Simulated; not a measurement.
Crystal: Ag2S.

```
Ag S
1.0
     0.00000    3.12399    3.12399
     3.12399    0.00000    3.12399
     3.12399    3.12399    0.00000
Ag S
2 1
Direct
  0.25000 0.25000 0.25000
  0.75000 0.75000 0.75000
  0.00000 0.00000 0.00000
```

The cell is a database's computed one.

| Property | Result |
| --- | --- |
| Program | unnamed code |
| Task | relaxation of cell and atoms |
| Functional | revPBE |
| Dispersion | D4 |
| Potentials or basis | built-in PAW |
| Cutoff | 420 eV (not typed: the program's choice for these potentials) |
| k mesh | 7 × 7 × 7 |
| Occupations | fermi-dirac, width 0.05 eV |
| Spin | no spin polarisation |

At the start: volume 20.33 Å³/atom.

**Question.** Where does the relaxation end?

**Answer.** It ends after 5 steps and the volume is 19.04 Å³/atom (-6.3 %); space group Fm-3m (No. 225, to 0.05 Å).

Step by step:
| step | energy change (eV) | largest force (eV/Å) | volume (Å³) |
| --- | --- | --- | --- |
| 1 | 0.0000 | 0.0000 | 60.98 |
| 2 | -0.0524 | 0.0000 | 56.34 |
| 3 | -0.0545 | 0.0000 | 57.22 |
| 4 | -0.0546 | 0.0000 | 57.11 |
| 5 | -0.0531 | 0.0000 | 57.11 |

Final structure:
```cif
data_structure
_symmetry_space_group_name_H-M 'P 1'
_symmetry_Int_Tables_number 1
_cell_length_a 4.3225
_cell_length_b 4.3225
_cell_length_c 4.3225
_cell_angle_alpha 60.000
_cell_angle_beta 60.000
_cell_angle_gamma 60.000
_cell_volume 57.11
loop_
_atom_site_label
_atom_site_type_symbol
_atom_site_fract_x
_atom_site_fract_y
_atom_site_fract_z
_atom_site_occupancy
Ag1 Ag 0.25000 0.25000 0.25000 1
Ag2 Ag 0.75000 0.75000 0.75000 1
S1 S 0.00000 0.00000 0.00000 1
```

Caveat: the plane-wave basis is chosen anew once the cell has moved, so the energies of steps on either side of that aren't comparable; the PAW data sets come from PBE, with cores solved anew for the run's functional, which leaves a small shift of forces and pressure.

The revPBE+D4 cell relaxation behind this (3 atoms in its input) took 2.4 s of wall time on 2 threads of AMD EPYC 9R14 (Zen 4), with a peak memory of 0.41 GiB. The command was `dft run input.yaml --threads 2 --pin off --max-ram 5632MiB --backend cpu --events-out ev --progress --plain --runs-dir out`. The host was shared, and the program was a development build.
